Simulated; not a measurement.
Li2Se: what symmetry allows forces and stress to be

```
CELL_PARAMETERS angstrom
-0.03002 3.13272 3.13086
3.09264 0.00000 3.10083
3.12266 3.13272 -0.03002
ATOMIC_POSITIONS crystal
Li 0.25476 0.25856 0.23865
Li 0.76135 0.75196 0.74524
Se 0.98389 0.98948 0.01611
```

All numbers below come from an electronic-structure code, DFT PBEsol, scalar-relativistic, plane waves, PAW.

Settings: cutoff 420 eV, Γ-centred mesh 8×8×8 on the computed 3-atom cell, Gaussian smearing of 0.02 eV; no spin polarisation.

This distorted cell has space group Cm, with 2 operations.

Problem. Without a calculation: in which directions can each atom feel a force?

Solution. A force must be left unchanged by every operation that keeps its atom in place, so it lies in the space that those operations leave fixed. Atoms that the group maps onto each other feel forces of one size.
```csv
atom,site symmetry,operations at the site,equivalent to atom,allowed force (Cartesian)
Li1,1,1,1,any direction
Li2,1,1,1,any direction
Se3,m,2,3,"in the plane normal to (0.00, 1.00, 0.00)"
```

That leaves 5 independent force components of 9, tied by 2 conditions that the forces sum to zero, so 3 remain. A relaxation in this cell that keeps the symmetry moves the atoms in these directions alone.

Problem. And the stress tensor?

Solution. It must be invariant under the point group, which leaves 4 independent components: yz, xy vanish.

Problem. Do the computed values obey this?

Solution. Yes. Forces (eV/Å):
```
Li1  0.007  0.036 -0.117
Li2  0.007 -0.036 -0.117
Se3 -0.013  0.000  0.233
```

Stress (GPa, compression positive, xx yy zz yz xz xy): -3.71 -3.86 -3.90 0.00 0.30 0.00. The program imposes the same operations on density, forces and stress, so this confirms the analysis and is no independent test of the calculation.

Time and hardware: the PBEsol single point behind this (3 atoms in its input) took 21 s of wall time on one thread (processor not recorded). Command: `dft run input.yaml --threads 1 --pin off --max-ram 1331MiB --backend cpu --events-out ev --progress --plain --runs-dir out`. The program was a development build.
